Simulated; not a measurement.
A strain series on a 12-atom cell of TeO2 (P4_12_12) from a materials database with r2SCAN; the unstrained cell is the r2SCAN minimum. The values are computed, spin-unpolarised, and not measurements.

Input of the unstrained run:
```yaml
crystal:
  lattice:
    - [4.8444936845, 0.0, 0.0]
    - [0.0, 4.8444936845, 0.0]
    - [0.0, 0.0, 7.7039383532]
  atoms:
    - { symbol: Te, position: [0.9700871997, 0.9700871997, 0.5] }
    - { symbol: Te, position: [0.5299128003, 0.4700871997, 0.75] }
    - { symbol: Te, position: [0.4700871997, 0.5299128003, 0.25] }
    - { symbol: Te, position: [0.0299128003, 0.0299128003, 0.0] }
    - { symbol: O, position: [0.7380747329, 0.8610881402, 0.3160003555] }
    - { symbol: O, position: [0.2619252671, 0.1389118598, 0.8160003555] }
    - { symbol: O, position: [0.8610881402, 0.7380747329, 0.6839996445] }
    - { symbol: O, position: [0.3610881402, 0.7619252671, 0.0660003555] }
    - { symbol: O, position: [0.1389118598, 0.2619252671, 0.1839996445] }
    - { symbol: O, position: [0.2380747329, 0.6389118598, 0.4339996445] }
    - { symbol: O, position: [0.7619252671, 0.3610881402, 0.9339996445] }
    - { symbol: O, position: [0.6389118598, 0.2380747329, 0.5660003555] }
kpoints:
  mp_grid: { grid: [6, 6, 4] }
  band_path:
    path:
      - [0.0, 0.0, 0.0]
      - [0.0, 0.5, 0.0]
      - [0.5, 0.5, 0.0]
      - [0.0, 0.0, 0.5]
      - [0.0, 0.5, 0.5]
      - [0.5, 0.5, 0.5]
      - [0.0, 0.348958, 0.0]
      - [0.25, 0.25, 0.0]
    npoints: 1
hamiltonian:
  xc: r2scan
scf:
  occupations: { method: fixed }
  n_extra_bands: 7
output:
  forces: true
  stress: true
  eigenvalues: true
```

Its main results, and the levels near the gap at the points of the path (eV from the Fermi energy, bands numbered from 0, names kept under strain):
```
Crystal: 12 atoms, lattice volume = 180.805 Å³
Basis set: ecut = 500 eV, 4605 PW (Γ)
Symmetry: 8 space group operations
Space group: P41212 (ITA 92)
k-points: 30 of 144 (time reversal used)
Free energy (F): -32519.833862 eV
Fermi energy:    7.448185 eV
--- Forces (eV/Å), atoms counted from 1 ---
  atom   1  Te      0.00225      0.00225      0.00000
  atom   2  Te    -0.00225      0.00225      0.00000
  atom   3  Te      0.00225    -0.00225      0.00000
  atom   4  Te    -0.00225    -0.00225      0.00000
  atom   5  O     -0.00196      0.00058    -0.00277
  atom   6  O       0.00196    -0.00058    -0.00277
  atom   7  O       0.00058    -0.00196      0.00277
  atom   8  O       0.00058      0.00196    -0.00277
  atom   9  O     -0.00058      0.00196      0.00277
  atom  10  O     -0.00196    -0.00058      0.00277
  atom  11  O       0.00196      0.00058      0.00277
  atom  12  O     -0.00058    -0.00196    -0.00277
--- Stress (GPa, compression-positive) ---
        0.018230       0.000000       0.000000
        0.000000       0.018230       0.000000
        0.000000       0.000000       0.022155
  P = ⅓ Tr σ = 0.0195 GPa (0.195 kbar)
```
```tsv
point	band_53	band_54	band_55	band_56	band_57	band_58
Γ	-0.991	-0.902	-0.238	3.644	4.820	4.912
X	-0.866	-0.141	-0.141	3.824	3.824	4.883
M	-1.145	-0.398	-0.398	4.032	4.032	4.973
Z	-0.810	-0.419	-0.419	4.333	4.333	5.101
R	-0.621	-0.425	-0.425	4.191	4.191	4.196
A	-0.769	-0.769	-0.769	4.564	4.564	4.564
(0,0.349,0)	-0.738	-0.477	0.000	3.693	4.079	4.631
(1/4,1/4,0)	-0.592	-0.364	-0.074	3.431	4.592	4.630
```

Isotropic -3.0 % on every length. The input changes in these blocks:
```yaml
crystal:
  lattice:
    - [4.699158874, 0.0, 0.0]
    - [0.0, 4.699158874, 0.0]
    - [0.0, 0.0, 7.4728202026]
  atoms:
    - { symbol: Te, position: [0.9855351548, 0.9855351548, 0.5] }
    - { symbol: Te, position: [0.5144648452, 0.4855351548, 0.75] }
    - { symbol: Te, position: [0.4855351548, 0.5144648452, 0.25] }
    - { symbol: Te, position: [0.0144648452, 0.0144648452, 0.0] }
    - { symbol: O, position: [0.7452030472, 0.8644649215, 0.3114466337] }
    - { symbol: O, position: [0.2547969528, 0.1355350785, 0.8114466337] }
    - { symbol: O, position: [0.8644649215, 0.7452030472, 0.6885533663] }
    - { symbol: O, position: [0.3644649215, 0.7547969528, 0.0614466337] }
    - { symbol: O, position: [0.1355350785, 0.2547969528, 0.1885533663] }
    - { symbol: O, position: [0.2452030472, 0.6355350785, 0.4385533663] }
    - { symbol: O, position: [0.7547969528, 0.3644649215, 0.9385533663] }
    - { symbol: O, position: [0.6355350785, 0.2452030472, 0.5614466337] }
kpoints:
  mp_grid: { grid: [6, 6, 4] }
  band_path:
    path:
      - [0.0, 0.0, 0.0]
      - [0.0, 0.5, 0.0]
      - [0.5, 0.5, 0.0]
      - [0.0, 0.0, 0.5]
      - [0.0, 0.5, 0.5]
      - [0.5, 0.5, 0.5]
      - [0.145833, 0.416667, 0.0]
      - [0.260417, 0.260417, 0.0]
    npoints: 1
output:
  forces: true
  stress: true
  eigenvalues: true
  write_density: true
  write_potential: true
  elf: true
  volumetric_format: npy
```

```
Crystal: 12 atoms, lattice volume = 165.016 Å³
Basis set: ecut = 500 eV, 4187 PW (Γ)
Symmetry: 8 space group operations
Space group: P41212 (ITA 92)
k-points: 30 of 144 (time reversal used)
Free energy (F): -32519.610284 eV
Fermi energy:    8.864696 eV
--- Forces (eV/Å), atoms counted from 1 ---
  atom   1  Te    -0.00054    -0.00054      0.00000
  atom   2  Te      0.00054    -0.00054      0.00000
  atom   3  Te    -0.00054      0.00054      0.00000
  atom   4  Te      0.00054      0.00054      0.00000
  atom   5  O       0.00123    -0.00070    -0.00042
  atom   6  O     -0.00123      0.00070    -0.00042
  atom   7  O     -0.00070      0.00123      0.00042
  atom   8  O     -0.00070    -0.00123    -0.00042
  atom   9  O       0.00070    -0.00123      0.00042
  atom  10  O       0.00123      0.00070      0.00042
  atom  11  O     -0.00123    -0.00070      0.00042
  atom  12  O       0.00070      0.00123    -0.00042
--- Stress (GPa, compression-positive) ---
        4.952480       0.000000       0.000000
        0.000000       4.952480       0.000000
        0.000000       0.000000       5.520284
  P = ⅓ Tr σ = 5.1417 GPa (51.417 kbar)
```
```tsv
point	band_53	band_54	band_55	band_56	band_57	band_58
Γ	-1.175	-0.872	-0.513	3.764	5.144	5.192
X	-0.732	-0.075	-0.075	4.041	4.041	5.026
M	-0.904	-0.310	-0.310	4.128	4.128	5.221
Z	-0.725	-0.487	-0.487	4.484	4.484	5.159
R	-0.443	-0.275	-0.275	4.300	4.300	4.311
A	-0.550	-0.550	-0.550	4.713	4.713	4.713
(0.146,0.417,0)	-0.607	-0.134	0.034	3.797	4.229	5.001
(0.260,0.260,0)	-0.385	-0.239	-0.079	3.530	4.784	4.851
```

r2SCAN: the gap goes from 3.431 to 3.496 eV (+0.065 eV); the edges go from Γ–X (0.70) → Γ–M (0.50) to (0.146, 0.417, 0) → Γ–M (0.52).

Another run changes these blocks:
```yaml
crystal:
  lattice:
    - [4.7476038108, 0.0, 0.0]
    - [0.0, 4.7476038108, 0.0]
    - [0.0, 0.0, 7.5498595862]
  atoms:
    - { symbol: Te, position: [0.9803187581, 0.9803187581, 0.5] }
    - { symbol: Te, position: [0.5196812419, 0.4803187581, 0.75] }
    - { symbol: Te, position: [0.4803187581, 0.5196812419, 0.25] }
    - { symbol: Te, position: [0.0196812419, 0.0196812419, 0.0] }
    - { symbol: O, position: [0.7431792632, 0.8634169927, 0.3127742062] }
    - { symbol: O, position: [0.2568207368, 0.1365830073, 0.8127742062] }
    - { symbol: O, position: [0.8634169927, 0.7431792632, 0.6872257938] }
    - { symbol: O, position: [0.3634169927, 0.7568207368, 0.0627742062] }
    - { symbol: O, position: [0.1365830073, 0.2568207368, 0.1872257938] }
    - { symbol: O, position: [0.2431792632, 0.6365830073, 0.4372257938] }
    - { symbol: O, position: [0.7568207368, 0.3634169927, 0.9372257938] }
    - { symbol: O, position: [0.6365830073, 0.2431792632, 0.5627742062] }
kpoints:
  mp_grid: { grid: [6, 6, 4] }
  band_path:
    path:
      - [0.0, 0.0, 0.0]
      - [0.0, 0.5, 0.0]
      - [0.5, 0.5, 0.0]
      - [0.0, 0.0, 0.5]
      - [0.0, 0.5, 0.5]
      - [0.5, 0.5, 0.5]
      - [-0.09375, 0.390625, 0.0]
      - [0.255208, 0.255208, 0.0]
    npoints: 1
output:
  forces: true
  stress: true
  eigenvalues: true
  write_density: true
  write_potential: true
  elf: true
  volumetric_format: npy
```

```
Crystal: 12 atoms, lattice volume = 170.172 Å³
Basis set: ecut = 500 eV, 4355 PW (Γ)
Symmetry: 8 space group operations
Space group: P41212 (ITA 92)
k-points: 30 of 144 (time reversal used)
Free energy (F): -32519.740805 eV
Fermi energy:    8.371006 eV
--- Forces (eV/Å), atoms counted from 1 ---
  atom   1  Te    -0.00069    -0.00069      0.00000
  atom   2  Te      0.00069    -0.00069      0.00000
  atom   3  Te    -0.00069      0.00069      0.00000
  atom   4  Te      0.00069      0.00069      0.00000
  atom   5  O       0.00119    -0.00052    -0.00016
  atom   6  O     -0.00119      0.00052    -0.00016
  atom   7  O     -0.00052      0.00119      0.00016
  atom   8  O     -0.00052    -0.00119    -0.00016
  atom   9  O       0.00052    -0.00119      0.00016
  atom  10  O       0.00119      0.00052      0.00016
  atom  11  O     -0.00119    -0.00052      0.00016
  atom  12  O       0.00052      0.00119    -0.00016
--- Stress (GPa, compression-positive) ---
        2.946462       0.000000       0.000000
        0.000000       2.946462       0.000000
        0.000000       0.000000       3.253934
  P = ⅓ Tr σ = 3.0490 GPa (30.490 kbar)
```
```tsv
point	band_53	band_54	band_55	band_56	band_57	band_58
Γ	-1.109	-0.879	-0.415	3.719	5.033	5.087
X	-0.781	-0.099	-0.099	3.963	3.963	4.972
M	-0.999	-0.343	-0.343	4.091	4.091	5.133
Z	-0.758	-0.469	-0.469	4.434	4.434	5.129
R	-0.505	-0.331	-0.331	4.260	4.260	4.266
A	-0.631	-0.631	-0.631	4.662	4.662	4.662
(-0.094,0.391,0)	-0.647	-0.281	0.013	3.765	4.187	4.827
(0.255,0.255,0)	-0.461	-0.289	-0.081	3.495	4.730	4.757
```

Q: Which strain is this, and what did it do?

A: Isotropic -2.0 % on every length, atoms relaxed again. r2SCAN: the gap goes from 3.431 to 3.482 eV (+0.051 eV); the edges go from Γ–X (0.70) → Γ–M (0.50) to (-0.094, 0.391, 0) → Γ–M (0.51).

Isotropic -1.0 % on every length. The input changes in these blocks:
```yaml
crystal:
  lattice:
    - [4.7960487477, 0.0, 0.0]
    - [0.0, 4.7960487477, 0.0]
    - [0.0, 0.0, 7.6268989697]
  atoms:
    - { symbol: Te, position: [0.975161981, 0.975161981, 0.5] }
    - { symbol: Te, position: [0.524838019, 0.475161981, 0.75] }
    - { symbol: Te, position: [0.475161981, 0.524838019, 0.25] }
    - { symbol: Te, position: [0.024838019, 0.024838019, 0.0] }
    - { symbol: O, position: [0.7407007326, 0.8623914786, 0.3143233947] }
    - { symbol: O, position: [0.2592992674, 0.1376085214, 0.8143233947] }
    - { symbol: O, position: [0.8623914786, 0.7407007326, 0.6856766053] }
    - { symbol: O, position: [0.3623914786, 0.7592992674, 0.0643233947] }
    - { symbol: O, position: [0.1376085214, 0.2592992674, 0.1856766053] }
    - { symbol: O, position: [0.2407007326, 0.6376085214, 0.4356766053] }
    - { symbol: O, position: [0.7592992674, 0.3623914786, 0.9356766053] }
    - { symbol: O, position: [0.6376085214, 0.2407007326, 0.5643233947] }
kpoints:
  mp_grid: { grid: [6, 6, 4] }
  band_path:
    path:
      - [0.0, 0.0, 0.0]
      - [0.0, 0.5, 0.0]
      - [0.5, 0.5, 0.0]
      - [0.0, 0.0, 0.5]
      - [0.0, 0.5, 0.5]
      - [0.5, 0.5, 0.5]
      - [-0.005208, 0.369792, 0.0]
      - [0.255208, 0.255208, 0.0]
    npoints: 1
output:
  forces: true
  stress: true
  eigenvalues: true
  write_density: true
  write_potential: true
  elf: true
  volumetric_format: npy
```

```
Crystal: 12 atoms, lattice volume = 175.435 Å³
Basis set: ecut = 500 eV, 4443 PW (Γ)
Symmetry: 8 space group operations
Space group: P41212 (ITA 92)
k-points: 30 of 144 (time reversal used)
Free energy (F): -32519.812070 eV
Fermi energy:    7.898524 eV
--- Forces (eV/Å), atoms counted from 1 ---
  atom   1  Te    -0.00010    -0.00010      0.00000
  atom   2  Te      0.00010    -0.00010      0.00000
  atom   3  Te    -0.00010      0.00010      0.00000
  atom   4  Te      0.00010      0.00010      0.00000
  atom   5  O       0.00078    -0.00256    -0.00146
  atom   6  O     -0.00078      0.00256    -0.00146
  atom   7  O     -0.00256      0.00078      0.00146
  atom   8  O     -0.00256    -0.00078    -0.00146
  atom   9  O       0.00256    -0.00078      0.00146
  atom  10  O       0.00078      0.00256      0.00146
  atom  11  O     -0.00078    -0.00256      0.00146
  atom  12  O       0.00256      0.00078    -0.00146
--- Stress (GPa, compression-positive) ---
        1.309214       0.000000       0.000000
        0.000000       1.309214       0.000000
        0.000000       0.000000       1.457247
  P = ⅓ Tr σ = 1.3586 GPa (13.586 kbar)
```
```tsv
point	band_53	band_54	band_55	band_56	band_57	band_58
Γ	-1.046	-0.889	-0.325	3.680	4.923	4.995
X	-0.825	-0.120	-0.120	3.891	3.891	4.925
M	-1.079	-0.371	-0.371	4.060	4.060	5.051
Z	-0.785	-0.447	-0.447	4.386	4.386	5.111
R	-0.564	-0.381	-0.381	4.226	4.226	4.227
A	-0.704	-0.704	-0.704	4.612	4.612	4.612
(-0.005,0.370,0)	-0.705	-0.416	0.005	3.764	4.112	4.678
(0.255,0.255,0)	-0.525	-0.319	-0.080	3.463	4.669	4.677
```

r2SCAN: the gap goes from 3.431 to 3.458 eV (+0.027 eV); the edges go from Γ–X (0.70) → Γ–M (0.50) to (-0.005, 0.370, 0) → Γ–M (0.51).

Another run changes these blocks:
```yaml
crystal:
  lattice:
    - [4.8929386214, 0.0, 0.0]
    - [0.0, 4.8929386214, 0.0]
    - [0.0, 0.0, 7.7809777368]
  atoms:
    - { symbol: Te, position: [0.965060426, 0.965060426, 0.5] }
    - { symbol: Te, position: [0.534939574, 0.465060426, 0.75] }
    - { symbol: Te, position: [0.465060426, 0.534939574, 0.25] }
    - { symbol: Te, position: [0.034939574, 0.034939574, 0.0] }
    - { symbol: O, position: [0.7350550832, 0.8597678016, 0.3177915591] }
    - { symbol: O, position: [0.2649449168, 0.1402321984, 0.8177915591] }
    - { symbol: O, position: [0.8597678016, 0.7350550832, 0.6822084409] }
    - { symbol: O, position: [0.3597678016, 0.7649449168, 0.0677915591] }
    - { symbol: O, position: [0.1402321984, 0.2649449168, 0.1822084409] }
    - { symbol: O, position: [0.2350550832, 0.6402321984, 0.4322084409] }
    - { symbol: O, position: [0.7649449168, 0.3597678016, 0.9322084409] }
    - { symbol: O, position: [0.6402321984, 0.2350550832, 0.5677915591] }
kpoints:
  mp_grid: { grid: [6, 6, 4] }
  band_path:
    path:
      - [0.0, 0.0, 0.0]
      - [0.0, 0.5, 0.0]
      - [0.5, 0.5, 0.0]
      - [0.0, 0.0, 0.5]
      - [0.0, 0.5, 0.5]
      - [0.5, 0.5, 0.5]
      - [0.0, 0.328125, 0.0]
      - [0.25, 0.25, 0.0]
    npoints: 1
```

```
Crystal: 12 atoms, lattice volume = 186.283 Å³
Basis set: ecut = 500 eV, 4717 PW (Γ)
Symmetry: 8 space group operations
Space group: P41212 (ITA 92)
k-points: 30 of 144 (time reversal used)
Free energy (F): -32519.815040 eV
Fermi energy:    7.017789 eV
--- Forces (eV/Å), atoms counted from 1 ---
  atom   1  Te      0.00154      0.00154      0.00000
  atom   2  Te    -0.00154      0.00154      0.00000
  atom   3  Te      0.00154    -0.00154      0.00000
  atom   4  Te    -0.00154    -0.00154      0.00000
  atom   5  O     -0.00248      0.00322      0.00095
  atom   6  O       0.00248    -0.00322      0.00095
  atom   7  O       0.00322    -0.00248    -0.00095
  atom   8  O       0.00322      0.00248      0.00095
  atom   9  O     -0.00322      0.00248    -0.00095
  atom  10  O     -0.00248    -0.00322    -0.00095
  atom  11  O       0.00248      0.00322    -0.00095
  atom  12  O     -0.00322    -0.00248      0.00095
--- Stress (GPa, compression-positive) ---
       -1.019514       0.000000       0.000000
        0.000000      -1.019514       0.000000
        0.000000       0.000000      -1.125395
  P = ⅓ Tr σ = -1.0548 GPa (-10.548 kbar)
```
```tsv
point	band_53	band_54	band_55	band_56	band_57	band_58
Γ	-0.942	-0.918	-0.160	3.613	4.720	4.836
X	-0.902	-0.159	-0.159	3.763	3.763	4.846
M	-1.192	-0.421	-0.421	4.007	4.007	4.900
Z	-0.830	-0.387	-0.387	4.281	4.281	5.096
R	-0.673	-0.462	-0.462	4.159	4.159	4.170
A	-0.824	-0.824	-0.824	4.516	4.516	4.516
(0,0.328,0)	-0.768	-0.531	0.001	3.631	4.050	4.593
(1/4,1/4,0)	-0.646	-0.392	-0.070	3.401	4.522	4.582
```

Q: Which strain is this, and what did it do?

A: Isotropic +1.0 % on every length, atoms relaxed again. r2SCAN: the gap goes from 3.431 to 3.400 eV (-0.031 eV); the edges go from Γ–X (0.70) → Γ–M (0.50) to Γ–X (0.66) → Γ–M (0.50).

Spin-orbit coupling is left out, which matters wherever the heavy atoms make up the band edges.

Cost: 5 timed runs behind this (r2SCAN single point; inputs of 12 atoms) needed 6.9 to 44 s of wall time each (median 12 s), on one NVIDIA H100 GPU, with 2 threads of AMD EPYC 7R13 (Zen 3). The hosts were shared with other jobs. The program was a development build.
